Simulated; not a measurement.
# EuCd2P2 (P-3m1): equation of state

An exercise on one series of results from a longer session: the logs are not shown, and one member is left open.

Program: an electronic-structure code. Level of theory: DFT PBE+U (U_eff = 6 eV on Eu 4f), scalar-relativistic, plane waves, PAW. These are calculated values, not measurements.

These runs use a low cutoff (300 eV) and a coarse mesh on purpose, to show what cheap settings give: their numbers aren't properties of the material.

## The starting structure

It takes space group P-3m1 (No. 164, trigonal). Conventional cell: a = 4.372 Å, b = 4.372 Å, c = 7.201 Å, α = 90.00°, β = 90.00°, γ = 120.00°. Eu (site symmetry -3m) is surrounded by 6 P at 3.09 Å. Cd (site symmetry 3m) is surrounded by 4 P at 2.66 to 2.80 Å. P (site symmetry 3m) has 4 Cd at 2.66 to 2.80 Å and 3 Eu at 3.09 Å as nearest neighbours.

As a file:

```cif
data_structure
_symmetry_space_group_name_H-M 'P 1'
_symmetry_Int_Tables_number 1
_cell_length_a 4.3716
_cell_length_b 4.3716
_cell_length_c 14.4016
_cell_angle_alpha 90.000
_cell_angle_beta 90.000
_cell_angle_gamma 120.000
_cell_volume 238.35
loop_
_atom_site_label
_atom_site_type_symbol
_atom_site_fract_x
_atom_site_fract_y
_atom_site_fract_z
_atom_site_occupancy
Eu1 Eu 0.00000 0.00000 0.00000 1
Cd1 Cd 0.66667 0.33333 0.18161 1
Cd2 Cd 0.33333 0.66667 0.31839 1
P1 P 0.66667 0.33333 0.37619 1
P2 P 0.33333 0.66667 0.12381 1
Eu2 Eu 0.00000 0.00000 0.50000 1
Cd3 Cd 0.66667 0.33333 0.68161 1
Cd4 Cd 0.33333 0.66667 0.81839 1
P3 P 0.66667 0.33333 0.87619 1
P4 P 0.33333 0.66667 0.62381 1
```

An earlier run at PBE+U (U_eff = 6 eV on Eu 4f) left this cell at 23.835 Å³/atom and 0.00 GPa (4×4×2 mesh). The large moments point both ways and cancel.

Volume factors to run: 0.980, 1.020, 0.960, 1.040.

Set-up of the first run:

Contents of input.yaml:

```yaml
crystal:
  lattice:
    - [4.3422572978, 0.0, 0.0]
    - [-2.1711286489, 3.7605051296, 0.0]
    - [0.0, 0.0, 14.3049639497]
  atoms:
    - { symbol: Eu, position: [0.0, 0.0, 0.0], spin: 7.58 }
    - { symbol: Cd, position: [0.6666666667, 0.3333333333, 0.1816067701] }
    - { symbol: Cd, position: [0.3333333333, 0.6666666667, 0.3183932299] }
    - { symbol: P, position: [0.6666666667, 0.3333333333, 0.3761947467] }
    - { symbol: P, position: [0.3333333333, 0.6666666667, 0.1238052533] }
    - { symbol: Eu, position: [0.0, 0.0, 0.5], spin: -7.58 }
    - { symbol: Cd, position: [0.6666666667, 0.3333333333, 0.6816067701] }
    - { symbol: Cd, position: [0.3333333333, 0.6666666667, 0.8183932299] }
    - { symbol: P, position: [0.6666666667, 0.3333333333, 0.8761947467] }
    - { symbol: P, position: [0.3333333333, 0.6666666667, 0.6238052533] }
basis:
  ecutwfc: 300
  ecutrho_ratio: 4
kpoints:
  mp_grid: { grid: [4, 4, 2] }
hamiltonian:
  xc: pbe
  hubbard:
    sites:
      - { species: Eu, l: f, u_eff: 6.0, starting_ns: start.occupation_matrices }
    ns_hold: { iters: 6 }
scf:
  occupations: { method: gaussian, width: 0.05 }
  lower_state_search: "off"
output:
  forces: true
  stress: true
  eigenvalues: true
  populations: true
magnetization:
  spin_polarized: true
relax:
  f_tol: 0.01
  max_steps: 40
  cell: { stress_tol: 0.1, fix: [volume] }
```

The open shells start from the occupation matrices of the run at the neighbouring geometry (file start.occupation_matrices).

Launch:

```sh
> dft run input.yaml --threads 4 --pin off --max-ram 10240MiB --backend cpu --events-out ev --progress --plain --runs-dir out
```

Steps of the session up to this table: Volume × 0.980; Scaling the volume by 1.020; At 0.960 of the relaxed volume; Volume × 1.040.

One table of the session follows, with a row left open; its other results are not shown here.

It belongs to the step «The fit». 

| volume (Å³/atom) | energy (meV/atom) | pressure (GPa) | gap (eV) | moment of atom 1 (μB) |
| --- | --- | --- | --- | --- |
| 22.882 | 6.32 | 2.42 | 0.68 | 6.88 |
| 23.359 | 0.00 | 1.15 | 0.63 | 6.88 |
| 23.835 | 0.67 | 0.00 | 0.58 | 6.89 |
| 24.312 | ? | ? | ? | ? |
| 24.789 | 7.19 | -1.98 | 0.48 | 6.91 |

Estimate the missing values for volume (Å³/atom) = 24.312.

Worked estimate for «energy (meV/atom)». A straight line through the neighbours (23.835, 0.67) and (24.789, 7.19) gives 0.67 + (7.19 − 0.67) × (24.312 − 23.835) / (24.789 − 23.835) = 3.93; a parabola fitted to 3 rows on both sides gives 3.07.

**Answer.** energy (meV/atom): 2.38; pressure (GPa): -1.06; gap (eV): 0.53; moment of atom 1 (μB): 6.90. In «energy (meV/atom)» the line misses by +1.55 and the parabola by +0.69.

To keep in mind: Warnings in the runs' records: cutoff below recommended, stability check not made.

Time and hardware: 5 of the runs behind this (inputs of 10 atoms) took 13 to 42 s of wall time each (median 29 s), on 4 threads of Arm Neoverse V2. The hosts were shared, so the times are rough. The program was a development build.
